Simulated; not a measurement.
A plane-wave DFT run (scalar-relativistic PAW potentials unless the input names others): input and command.

```yaml
crystal:
  lattice:
    - [3.2427916985, 0.0, 0.0]
    - [0.0, 3.2427916985, 0.0]
    - [0.0, 0.0, 4.948]
  atoms:
    - { symbol: Zr, position: [0.0327082425, 0.4672917575, 0.0] }
    - { symbol: Zr, position: [0.5327082425, -0.0327082425, 0.5] }
    - { symbol: H, position: [0.0, 0.0, 0.75] }
    - { symbol: H, position: [0.0, 0.0, 0.25] }
basis:
  ecutwfc: 420
kpoints:
  mp_grid: { grid: [14, 14, 10] }
hamiltonian:
  xc: pbe
scf:
  occupations: { method: gaussian, width: 0.15 }
  lower_state_search: light
output:
  forces: true
  eigenvalues: true
  stress: true
```

```bash
dft run input.yaml --threads 1 --pin off --max-ram 1228MiB --backend cpu --events-out ev --progress --plain --runs-dir out
```

Abridged log:
```
Basis set: ecut = 420 eV, 1025 PW (Γ), exchange–correlation on 48×48×72 points (8 copies of the dense FFT grid, shifted against one another)
Bands: 17, of which v1, the nominal top of the filled ones, is band 13 counted from 1 (12 counted from 0)
Symmetry: 4 space group operations
k-points: 342 of 1960 (time reversal used)
SCF iter   1: F=—  HF=-8401.042272 eV  |F-HF|=—  |Δ(HF+E_count)|=         —  Δρ=6.70e-3  dr2=1.93e-2  ethr=1.77e-3  ⟨swp⟩=4.5  Hψ=23764  notcnv=0
SCF iter   2: F=—  HF=-8401.040422 eV  |F-HF|=—  |Δ(HF+E_count)|=   1.85e-3  Δρ=4.03e-3  dr2=7.66e-3  ethr=7.41e-5  ⟨swp⟩=1.0  Hψ=8550  notcnv=0
SCF iter   3: F=—  HF=-8401.039286 eV  |F-HF|=—  |Δ(HF+E_count)|=   1.14e-3  Δρ=5.83e-4  dr2=2.11e-4  ethr=2.95e-5  ⟨swp⟩=2.0  Hψ=6689  notcnv=0
SCF iter   4: F=—  HF=-8401.039250 eV  |F-HF|=—  |Δ(HF+E_count)|=   3.61e-5  Δρ=1.62e-4  dr2=9.75e-6  ethr=8.10e-7  ⟨swp⟩=2.4  Hψ=7232  notcnv=0
SCF iter   5: F=—  HF=-8401.039251 eV  |F-HF|=—  |Δ(HF+E_count)|=   3.89e-7  Δρ=2.63e-5  dr2=2.17e-7  ethr=3.75e-8  ⟨swp⟩=1.7  Hψ=8691  notcnv=0
SCF iter   6: F=-8401.039251 eV  HF=-8401.039251 eV  |F-HF|=2.32e-9  |Δ(HF+E_count)|=   1.01e-7  Δρ=3.56e-6  dr2=3.20e-9  ethr=3.85e-10  ⟨swp⟩=4.3  Hψ=21107  notcnv=0
SCF 1 converged in 6 iterations: F = -8401.039251 eV  dr2 = 3.20e-9
SCF converged after 6 iterations
Free energy (F): -8401.039251 eV
Harris-Foulkes:  -8401.039251 eV  (|F-HF|=2.32e-9)
Internal energy: -8401.016723 eV  (E = F + TS)
E sigma→0 (E₀):  -8401.027987 eV
Entropy (-TS):   -0.022528 eV (-5.632 meV/atom)
Fermi energy:    12.811925 eV
--- Forces (eV/Å), atoms counted from 1 ---
  atom   1  Zr    -0.20661836     0.84943309     0.00000000
  atom   2  Zr    -0.84943309     0.20661836     0.00000000
  atom   3  H      0.52802548    -0.52802548     0.00000000
  atom   4  H      0.52802548    -0.52802548     0.00000000
--- Stress (GPa, compression-positive) ---
        0.991631       0.570539       0.000000
        0.570539       0.991631       0.000000
        0.000000       0.000000       2.863625
  P = ⅓ Tr σ = 1.6156 GPa (16.156 kbar)
```

Apart from outputs and empty bands, the input differs from a reference run on usual settings in scf.lower_state_search: not typed → "light". The reference, at the same geometry (not necessarily relaxed), gave pressure 1.62 GPa, largest force 0.874 eV/Å, no gap on the mesh. This run converged in 6 SCF iterations (reference: 6) with an energy at zero smearing within 0.01 meV/atom of the reference's, pressure 1.62 GPa, largest force 0.874 eV/Å, no gap on the mesh.

Run times: 3 timed runs behind this (inputs of 4 atoms) took 4.7 to 8.5 s of wall time each, on one thread (processor not recorded). The program was a development build.
